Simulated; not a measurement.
# ZnSe (F-43m): phonon calculation by linear response in Python

What are the phonon frequencies of ZnSe (F-43m)? Wanted for ZnSe (F-43m): a phonon calculation by linear response.

All numbers are computed with an electronic-structure code through its Python package. Level of theory: DFT PBE, plane waves, PAW.

**Measured values to compare with.**

From “Alloy Disordering Effects on the Thermal Conductivity and Energy Gap Temperature Dependence of Cd1−xZnxSe Ternary Crystals Grown by the Bridgman Method”, 2023, pmc:10253836, for a bulk crystal of ZnSe at 300 K: band gap 2.695 ± 0.003 eV (an exciton energy, a little under the gap).

How close the calculation comes is told below.

**1. Starting point**

Symmetry: F-43m, No. 216, cubic system. The conventional cell has a = 5.668 Å, b = 5.668 Å, c = 5.668 Å, α = 90.00°, β = 90.00°, γ = 90.00°. Zn (site symmetry -43m) has 4 Se at 2.45 Å as nearest neighbours. Se (site symmetry -43m) has 4 Zn at 2.45 Å as nearest neighbours.

Input file znse.extxyz:

```xyz
2
Lattice="0.0 2.8338 2.8338 2.8338 0.0 2.8338 2.8338 2.8338 0.0" Properties=species:S:1:pos:R:3 pbc="T T T"
Zn    0.00000000    0.00000000    0.00000000
Se    1.41690000    1.41690000    1.41690000
```

**2. Script**

The input, znse.py:

```python
"""Zone-centre and zone-boundary phonons of ZnSe by linear response."""

from dataclasses import dataclass
from pathlib import Path

import dft as az
import numpy as np


@dataclass
class RunConfig:
    xc: str = "pbe"
    filling: str = "Fixed"
    kgrid: tuple[int, ...] = (6, 6, 6)


cfg = RunConfig()

crystal = az.Crystal.from_extxyz("znse.extxyz")

base = (
    crystal.calculation()
    .functional(cfg.xc)
    .occupations(cfg.filling)
    .kpoints(*cfg.kgrid)  # sampling of the Brillouin zone
    .phonons("dfpt", points=[(0, 0, 0), (0.5, 0, 0), (0, 0, 0.5)])
)
res = base.run(runs_dir="runs")
ph = res.phonons

for q in ph.qpoints:
    thz = np.asarray(q.omega_inv_cm) / 33.35641
    print("q = ({:.2f}, {:.2f}, {:.2f})".format(*q.q_frac), np.round(thz, 2) + 0.0, "THz")
```

**3. The input behind the calls**

The engine receives this input:

```yaml
crystal:
  lattice:
    - [0.0, 2.8338, 2.8338]
    - [2.8338, 0.0, 2.8338]
    - [2.8338, 2.8338, 0.0]
  atoms:
    - { symbol: Zn, position: [0.0, 0.0, 0.0] }
    - { symbol: Se, position: [0.25, 0.25, 0.25] }
kpoints:
  mp_grid:
    grid: [6, 6, 6]
hamiltonian:
  xc: pbe
scf:
  occupations:
    method: fixed
phonons:
  method: dfpt
  qpoints:
    - [0.0, 0.0, 0.0]
    - [0.5, 0.0, 0.0]
    - [0.0, 0.0, 0.5]
```

**4. Running it**

Started as:

```bash
> python znse.py
```

The log of the run:

```text
DeckWarning: basis.ecutwfc = 420 eV, auto-derived from the records' recommended cutoffs: set by Zn (normal level)
q = (0.00, 0.00, 0.00) [0.   0.   0.   6.19 6.19 6.19] THz
q = (0.50, 0.00, 0.00) [1.53 1.53 5.05 6.25 6.25 6.39] THz
q = (0.00, 0.00, 0.50) [1.53 1.53 5.05 6.25 6.25 6.39] THz
```

(Warnings from the package without file and line.)

Wall time 37 s (1 thread of Arm Neoverse V1, shared host); peak memory 0.56 GiB.

Lines on the test bed's own set-up are left out of the output.

**5. What the engine kept of the run**

From the engine's report, whether the script printed it or not:

```tsv
item	value
SCF cycles in all	8
k-points solved	16
plane waves	893
bands	18
valence electrons	28
free energy (eV)	-8789.52108
Fermi level (eV)	6.782
lowest empty less highest filled level on the mesh, by band count (eV)	1.287
```

**6. Phonon frequencies**

Frequencies in cm⁻¹ (negative: imaginary):

| q | frequencies |
| --- | --- |
| 0.000 0.000 0.000 | 0 0 0 206 206 206 |
| 0.500 0.000 0.000 | 51 51 169 208 208 213 |
| 0.000 0.000 0.500 | 51 51 169 208 208 213 |

**7. Outcome**

| quantity | value |
| --- | --- |
| free energy | -8789.5211 eV (-4394.7605 eV/atom) |
| gap on the mesh | 1.29 eV |
| highest frequency | 213 cm⁻¹ |
| imaginary modes at these points | none |

What this shows: The long-range field of a polar crystal is left out, so longitudinal optical modes near Γ lie too low. No mode at these points is imaginary. The highest lies at 213 cm⁻¹ (6.4 THz). On the mesh the gap is 1.29 eV; the true edges may lie between its points. Against the measured gap of ZnSe, 2.695 eV (an exciton energy, a little under the gap; 300 K; “Alloy Disordering Effects on the Thermal Conductivity and Energy Gap Temperature Dependence of Cd1−xZnxSe Ternary Crystals Grown by the Bridgman Method”, 2023, pmc:10253836), the calculated 1.29 eV is off by -52.3 %. So large a miss can be the level of theory's own, or it may mean another phase, state or a wrong row. Semilocal functionals underestimate gaps, which is the main cause of such a shortfall; excitons and temperature, left out, lower measured gaps and so can't explain it. Notes:
- The cell isn't relaxed first, so the values belong to this volume.
- No non-analytic term is added, so at the zone centre the longitudinal optical modes of a polar crystal aren't split off.
- The structure is taken as given; imaginary modes can come from an unrelaxed or unstable start.
